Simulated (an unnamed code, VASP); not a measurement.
**Two plane-wave programs on Hf2Si**

```
CELL_PARAMETERS angstrom
-3.27535 3.27535 2.58282
3.27535 -3.27535 2.58282
3.27535 3.27535 -2.58282
ATOMIC_POSITIONS crystal
Hf 0.84351 0.65649 0.50000
Hf 0.34351 0.84351 0.18703
Hf 0.15649 0.34351 0.50000
Hf 0.65649 0.15649 0.81297
Si 0.75000 0.75000 0.00000
Si 0.25000 0.25000 0.00000
```

The cell comes from a database or a generator and needn't be the stable form of this composition.

Alike in both runs: task single point; functional PBE; k mesh 4 × 4 × 4; occupations gaussian, width 0.1 eV; no spin polarisation.

|  | VASP | unnamed code |
| --- | --- | --- |
| version | VASP 6.6.1 | unnamed code |
| potentials or method | VASP PAW PBE potentials, release 64 (Hf_pv, Si) | scalar-relativistic, plane waves, PAW |
| plane-wave cutoff (eV) | 520 | 420 |
| valence electrons in the cell | 48 | 112 |

The unnamed code gave:

| Property | Result |
| --- | --- |
| gap on the k mesh at the Fermi level (eV) | none |
| pressure (GPa) | 2.1 |
| largest component of the traceless stress (GPa) | 0.87 |
| rms of the force components (eV/Å) | 0.054 |

Task: Which values does VASP return?

Result: gap on the k mesh at the Fermi level (eV): none; pressure (GPa): 1.8; largest component of the traceless stress (GPa): 0.87; rms of the force components (eV/Å): 0.051.

Atom by atom the forces differ by 0.003 eV/Å (rms over components). A gap of «none» marks a metal or a gap that the smearing closes. With one functional, cell and mesh, what is left measures potentials, basis and numerics. The two sets of potentials don't hold the same shells in valence. The unnamed code warned: «structure_snapped_to_symmetry».

Caveats: the k mesh is coarse (spacing up to 0.39 Å⁻¹), so the values aren't converged. Spin-orbit coupling is left out, which matters for the levels of Hf.
